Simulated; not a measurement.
Crystal: SnSeS.

```
Sn Se S
1.0
     3.76020    0.00000    0.00000
    -1.88010    3.25643    0.00000
     0.00000    0.00000    6.36403
Sn Se S
1 1 1
Cartesian
  0.0000 2.1710 0.0487
  0.0000 0.0000 4.8221
  1.8801 1.0855 1.4933
```

The cell comes from a database or a generator and needn't be the stable form of this composition.

Base run:

```yaml
Program: an electronic-structure code
Functional: PBEsol
Potentials_or_basis: built-in PAW
Cutoff: 420 eV
Density_cutoff: 1680 eV
k_mesh: 8 × 8 × 4
Occupations: fermi-dirac, width 0.05 eV
Spin: no spin polarisation
```

Its results: band gap on the k mesh 0.93 eV, indirect (least direct gap 1.32 eV); pressure -0.7 GPa; largest force 0.051 eV/Å.

Task: The run is repeated on the same cell with these changes: functional from PBEsol to r2SCAN; cutoff from 420 eV to 500 eV; density cutoff from 1680 eV to 2000 eV. What comes out?

Result: Band gap on the k mesh 1.29 eV, indirect (least direct gap 1.75 eV); pressure -0.1 GPa; largest force 0.017 eV/Å.

r2SCAN gives the wider gap, since meta-GGAs in the generalised Kohn-Sham scheme recover part of the derivative discontinuity.

Caveats: spin-orbit coupling is left out, which moves the levels of the heavy elements; the PAW data sets come from PBE, with cores solved anew for the run's functional, which leaves a small shift of forces and pressure; this functional lacks dispersion, which binds the layers, so the pressure and a relaxed spacing across them are unreliable (some runs).

Not every run made on this cell is shown here.

Wall time of the runs with 3 atoms in the input: PBEsol band structure, 11 s; r2SCAN band structure, 18 s. They ran on one thread of Intel Xeon at 2.3 GHz. Launch command: `dft run input.yaml --threads 1 --pin off --max-ram 3584MiB --backend cpu --events-out ev --progress --plain --runs-dir out`. Each time covers all that its run computed. The hosts were shared, and the program was a development build.
